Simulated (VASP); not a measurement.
# Mo (Im-3m) in VASP: a series of runs, part 2 of 2

VASP 6.6.1. Earlier steps stand in the parts before.

### 3 Single point, PBE

The input, INCAR:

```
SYSTEM = Mo
PREC = Accurate
ENCUT = 520
EDIFF = 1E-7
ISMEAR = 0
SIGMA = 0.1
LREAL = .FALSE.
LASPH = .TRUE.
NELM = 80
ALGO = Normal
ISIF = 2
LWAVE = .FALSE.
LCHARG = .FALSE.
GGA = PE
```

The input, KPOINTS:

```
regular mesh
0
G
  20 20 20
  0 0 0
```

The input, POSCAR:

```
Mo
1.0
   -1.5734150000      1.5734150000      1.5734150000
    1.5734150000     -1.5734150000      1.5734150000
    1.5734150000      1.5734150000     -1.5734150000
Mo
1
Direct
    0.0000000000      0.0000000000      0.0000000000
```

Potentials or basis: VASP PAW PBE potentials, release 64 (Mo_sv).

Run with:

```sh
$ cat potpaw_PBE.64/Mo_sv/POTCAR > POTCAR
$ mpirun -np 1 vasp_std > vasp.out
```

Wall time 16 s (1 thread of AMD EPYC 9R45 (Zen 5), shared host); peak memory 0.12 GiB.

The run converged. Its results:

- Free energy: -10.9355 eV
- Pressure: 4.2 GPa
- Band gap on the k mesh: none (metal or under the smearing width)

Levels at points of the mesh, in eV from the Fermi level:
```
           k point  band 5  band 6  band 7  band 8  band 9  band 10
(0.00, 0.00, 0.00)   -7.27   -1.39   -1.39   -1.39    1.65     1.65
(0.50, 0.00, 0.00)   -5.36   -3.44    1.62    1.68    2.31     4.74
(0.50, 0.50, 0.50)   -5.49   -5.49    3.98    3.98    3.98     9.07
```

### 4 Single point, PBE

INCAR is that of step 3.

The input, KPOINTS:

```
regular mesh
0
G
  24 24 24
  0 0 0
```

POSCAR is that of step 3.

Potentials or basis: VASP PAW PBE potentials, release 64 (Mo_sv).

Run with:

```sh
$ cat potpaw_PBE.64/Mo_sv/POTCAR > POTCAR
$ mpirun -np 1 vasp_std > vasp.out
```

OUTCAR:

```text
SYSTEM = Mo
   PREC = Accurate
   ENCUT = 520
   EDIFF = 1E-7
   ISMEAR = 0
   LREAL = .FALSE.
   LASPH = .TRUE.
   NELM = 80
   ISIF = 2
   GGA = PE

 ion  position               nearest neighbor table
   1  0.000  0.000  0.000-

  LATTYP: Found a body centered cubic cell.
 ALAT       =     3.1468300000

  Lattice vectors:

 A1 = (  -1.5734150000,   1.5734150000,   1.5734150000)
 A2 = (   1.5734150000,  -1.5734150000,   1.5734150000)
 A3 = (   1.5734150000,   1.5734150000,  -1.5734150000)
[... 515 lines left out ...]
     11      24.3414      0.00000

 [... further k-points ...]

------------------------ aborting loop because EDIFF is reached ----------------------------------------

  FORCE on cell =-STRESS in cart. coord.  units (eV):
  Direction    XX          YY          ZZ          XY          YZ          ZX
  --------------------------------------------------------------------------------------
  -------------------------------------------------------------------------------------
  Total        0.3974969      0.3974969      0.3974969      0.0000000      0.0000000      0.0000000
  in kB       40.8746922     40.8746922     40.8746922      0.0000000      0.0000000      0.0000000
  external PRESSURE =      40.8746922 kB  Pullay stress =       0.0000000 kB

 VOLUME and BASIS-vectors are now :
 -----------------------------------------------------------------------------
  energy-cutoff  :      520.00
  volume of cell :       15.58
      direct lattice vectors                 reciprocal lattice vectors
    -1.573415000  1.573415000  1.573415000     0.000000000  0.317780115  0.317780115
     1.573415000 -1.573415000  1.573415000     0.317780115  0.000000000  0.317780115
     1.573415000  1.573415000 -1.573415000     0.317780115  0.317780115  0.000000000

 POSITION                                       TOTAL-FORCE (eV/Angst)
 -----------------------------------------------------------------------------------
      0.00000      0.00000      0.00000         0.000000      0.000000      0.000000
 -----------------------------------------------------------------------------------
    total drift:                                0.000000     -0.000000      0.000000

  FREE ENERGIE OF THE ION-ELECTRON SYSTEM (eV)
  ---------------------------------------------------
  free  energy   TOTEN  =       -10.9335204407 eV

  energy  without entropy=      -10.9299192241  energy(sigma->0) =      -10.93171983
```

OSZICAR:

```text
N       E                     dE             d eps       ncg     rms          rms(c)
DAV:   1     0.903968021015E+02    0.90397E+02   -0.83465E+03  9153   0.131E+03
DAV:   2    -0.102800330533E+02   -0.10068E+03   -0.97385E+02  9881   0.341E+02
DAV:   3    -0.115876890831E+02   -0.13077E+01   -0.12982E+01 10512   0.390E+01
DAV:   4    -0.115910720843E+02   -0.33830E-02   -0.33827E-02  9876   0.236E+00
DAV:   5    -0.115910909208E+02   -0.18837E-04   -0.18837E-04 10680   0.169E-01    0.148E+01
DAV:   6    -0.110170127887E+02    0.57408E+00   -0.10157E+00  9836   0.122E+01    0.406E+00
DAV:   7    -0.109370313771E+02    0.79981E-01   -0.21785E-01 10617   0.530E+00    0.945E-01
DAV:   8    -0.109334753188E+02    0.35561E-02   -0.42184E-03  9512   0.948E-01    0.171E-01
DAV:   9    -0.109335119038E+02   -0.36585E-04   -0.17368E-04 10674   0.177E-01    0.689E-02
DAV:  10    -0.109335203961E+02   -0.84923E-05   -0.12670E-05  9806   0.475E-02    0.817E-03
DAV:  11    -0.109335204407E+02   -0.44564E-07   -0.39047E-07 10830   0.661E-03
   1 F= -.10933520E+02 E0= -.10931720E+02  d E =-.360122E-02
```

stdout:

```text
POSCAR found type information on POSCAR Mo
 POSCAR found :  1 types and       1 ions
 scaLAPACK will be used
 LDA part: xc-table for (Slater+PW92), standard interpolation
 POSCAR, INCAR and KPOINTS ok, starting setup
 FFT: planning ... GRIDC
 FFT: planning ... GRID_SOFT
 FFT: planning ... GRID
 WAVECAR not read
 entering main loop
```

Run time: 24 s. Hardware: 1 thread of AMD EPYC 9R45 (Zen 5), shared host; peak memory 0.14 GiB.

What came out:

| Quantity | Value |
| --- | --- |
| Free energy | -10.9335 eV |
| Pressure | 4.1 GPa |
| Band gap on the k mesh | none (metal or under the smearing width) |

### 5 Single point, PBE

INCAR, as its differences from that of step 4:

```diff
@@ -2,3 +2,3 @@
 PREC = Accurate
-ENCUT = 520
+ENCUT = 200
 EDIFF = 1E-7
```

The input, KPOINTS:

```
regular mesh
0
G
  14 14 14
  0 0 0
```

POSCAR is that of step 4.

Potentials or basis: VASP PAW PBE potentials, release 64 (Mo_sv).

Run with:

```sh
$ cat potpaw_PBE.64/Mo_sv/POTCAR > POTCAR
$ mpirun -np 1 vasp_std > vasp.out
```

OUTCAR:

```text
SYSTEM = Mo
   PREC = Accurate
   ENCUT = 200
   EDIFF = 1E-7
   ISMEAR = 0
   LREAL = .FALSE.
   LASPH = .TRUE.
   NELM = 80
   ISIF = 2
   GGA = PE

 ion  position               nearest neighbor table
   1  0.000  0.000  0.000-

  LATTYP: Found a body centered cubic cell.
 ALAT       =     3.1468300000

  Lattice vectors:

 A1 = (  -1.5734150000,   1.5734150000,   1.5734150000)
 A2 = (   1.5734150000,  -1.5734150000,   1.5734150000)
 A3 = (   1.5734150000,   1.5734150000,  -1.5734150000)
[... 516 lines left out ...]
     11      22.8765      0.00000

 [... further k-points ...]

------------------------ aborting loop because EDIFF is reached ----------------------------------------

  FORCE on cell =-STRESS in cart. coord.  units (eV):
  Direction    XX          YY          ZZ          XY          YZ          ZX
  --------------------------------------------------------------------------------------
  -------------------------------------------------------------------------------------
  Total       -7.3159810     -7.3159810     -7.3159810      0.0000000     -0.0000000      0.0000000
  in kB     -752.3038753   -752.3038753   -752.3038753      0.0000000     -0.0000000      0.0000000
  external PRESSURE =    -752.3038753 kB  Pullay stress =       0.0000000 kB

 VOLUME and BASIS-vectors are now :
 -----------------------------------------------------------------------------
  energy-cutoff  :      200.00
  volume of cell :       15.58
      direct lattice vectors                 reciprocal lattice vectors
    -1.573415000  1.573415000  1.573415000     0.000000000  0.317780115  0.317780115
     1.573415000 -1.573415000  1.573415000     0.317780115  0.000000000  0.317780115
     1.573415000  1.573415000 -1.573415000     0.317780115  0.317780115  0.000000000

 POSITION                                       TOTAL-FORCE (eV/Angst)
 -----------------------------------------------------------------------------------
      0.00000      0.00000      0.00000         0.000000      0.000000      0.000000
 -----------------------------------------------------------------------------------
    total drift:                               -0.000000     -0.000000      0.000000

  FREE ENERGIE OF THE ION-ELECTRON SYSTEM (eV)
  ---------------------------------------------------
  free  energy   TOTEN  =       -10.6516971340 eV

  energy  without entropy=      -10.6457488854  energy(sigma->0) =      -10.64872301
```

Wall time 4.3 s (1 thread of AMD EPYC 9R45 (Zen 5), shared host); peak memory 0.07 GiB.

The run converged, but a check on its numbers failed (symmetry, net force, bounds or a known fault of this set-up), so they aren't taken as properties of the crystal.

Caveat: the cutoff lies under the usual one of these potentials, so the numbers hold a large basis-set error; the pressure on the cell as given is tens of GPa.

### 6 Single point, PBE

INCAR, as its differences from that of step 5:

```diff
@@ -2,3 +2,3 @@
 PREC = Accurate
-ENCUT = 200
+ENCUT = 250
 EDIFF = 1E-7
```

KPOINTS is that of step 5.

POSCAR is that of step 5.

Potentials or basis: VASP PAW PBE potentials, release 64 (Mo_sv).

Run with:

```sh
$ cat potpaw_PBE.64/Mo_sv/POTCAR > POTCAR
$ mpirun -np 1 vasp_std > vasp.out
```

It took 4.1 s on 1 thread of AMD EPYC 9R45 (Zen 5), shared host; peak memory 0.08 GiB.

It converged, with:

- Free energy: -10.9105 eV
- Band gap on the k mesh: none (metal or under the smearing width)

Levels at points of the mesh, in eV from the Fermi level:
| k point | band 3 | band 4 | band 5 | band 6 | band 7 | band 8 | band 9 | band 10 | band 11 |
| --- | --- | --- | --- | --- | --- | --- | --- | --- | --- |
| (0.00, 0.00, 0.00) | -34.60 | -34.60 | -7.30 | -1.43 | -1.43 | -1.43 | 1.61 | 1.61 | 14.80 |
| (0.50, 0.00, 0.00) | -35.04 | -34.60 | -5.40 | -3.47 | 1.60 | 1.64 | 2.28 | 4.72 | 11.65 |
| (0.50, 0.50, 0.50) | -35.56 | -35.56 | -5.51 | -5.51 | 3.95 | 3.95 | 3.95 | 9.05 | 9.05 |

Caveat: the cutoff is under 1.25 times the usual one of these potentials, so pressure, stress and relaxed cells hold a basis-set (Pulay) error.

### 7 The runs side by side

| k mesh | cutoff (eV) | gap on the mesh (eV) | pressure (GPa) |
| --- | --- | --- | --- |
| 16 × 16 × 16 | 520 | none | 3.9 |
| 20 × 20 × 20 | 520 | none | 4.2 |
| 24 × 24 × 24 | 520 | none | 4.1 |
| 14 × 14 × 14 | 250 | none | - |

Alike in all rows: task single point; level PBE; potentials or basis VASP PAW PBE potentials, release 64 (Mo_sv); no spin polarisation; cell as given; smearing gaussian 0.1 eV.

Every run on the cell as given and a fine mesh finds a metal.

Caveats: the cutoff is under 1.25 times the usual one of these potentials, so pressure, stress and relaxed cells hold a basis-set (Pulay) error (some runs).

Total energies depend on the potentials used, so only differences within one code and one set of settings carry meaning.
